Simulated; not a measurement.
**Energy ranking of YC2 structures**

Computed with DFT PBE, scalar-relativistic, plane waves, PAW. All cells share a 420 eV cutoff and Γ-centred k meshes spaced at most about 0.3 Å⁻¹ (about 0.25 or finer for metals, 2π included). No spin polarisation.

Energies over the elements count from the elements' standard structures at the same level, with no fitted energy shifts.

Temperature and zero-point effects are left out. The comparison covers the computed candidates alone. The reference form of C is held partly by dispersion forces, which this level lacks.

Invented guesses and database cells were relaxed alike, and ends that match in structure were merged. ΔE counts from the first row. Coordination counts C atoms around Y (those within 1.25 times the shortest such distance or 1.15 times the sum of covalent radii, 1.27 where that leaves under three; a plus sign parts nearer from farther groups). The ends were matched against large subsets of the Crystallography Open Database and the Materials Project, so a missing match doesn't prove that a structure is unreported.

```tsv
#	reached from	type and space group	atoms	Å³/atom	coordination	ΔE (meV/atom)	gap on mesh (eV)	in databases
1	a cell as deposited in COD	CaC2, I4/mmm (No. 139)	3	14.0	Y 2+8	0	0.00	COD
2	CaCl2 type (Pnnm), changed on relaxing	Immm (No. 71)	3	14.6	Y 8	81	0.00	no match
3	rutile type (P4_2/mnm)	P4_2/mnm (No. 136)	6	15.4	Y 6	126	0.00	no match
4	cadmium chloride type (R-3m)	R-3m (No. 166)	3	10.6	Y 8	902	0.00	no match
5	2H molybdenite type (P6_3/mmc)	P6_3/mmc (No. 194)	6	10.6	Y 8	961	0.00	no match
```

The lowest: Space group I4/mmm (No. 139), tetragonal, a = 3.677 Å, c = 6.194 Å. Y is surrounded by 2 C at 2.45 Å and 8 C at 2.68 Å; around C lie 1 C at 1.30 Å, 1 Y at 2.45 Å and 4 Y at 2.68 Å. Its energy over the elements is −0.21 eV/atom. It is a structure that the Crystallography Open Database (COD) lists.

```
CELL_PARAMETERS angstrom
-1.83844 1.83844 3.09703
1.83844 -1.83844 3.09703
1.83844 1.83844 -3.09703
ATOMIC_POSITIONS crystal
Y 0.00000 0.00000 0.00000
C 0.39504 0.39504 0.00000
C 0.60496 0.60496 0.00000
```

The second: Space group Immm (No. 71), orthorhombic, a = 3.715 Å, b = 4.702 Å, c = 5.022 Å. Around Y lie 8 C at 2.52–2.59 Å; C is surrounded by 1 C at 1.30 Å and 4 Y at 2.52–2.59 Å. Counting C atoms around Y, the first has Y 2+8 and the second has Y 8. The first and the second both hold C–C pairs. Cells relaxed within their symmetry can be saddle points. Some types were kept out of the candidates beforehand, so the set may lack a known form.
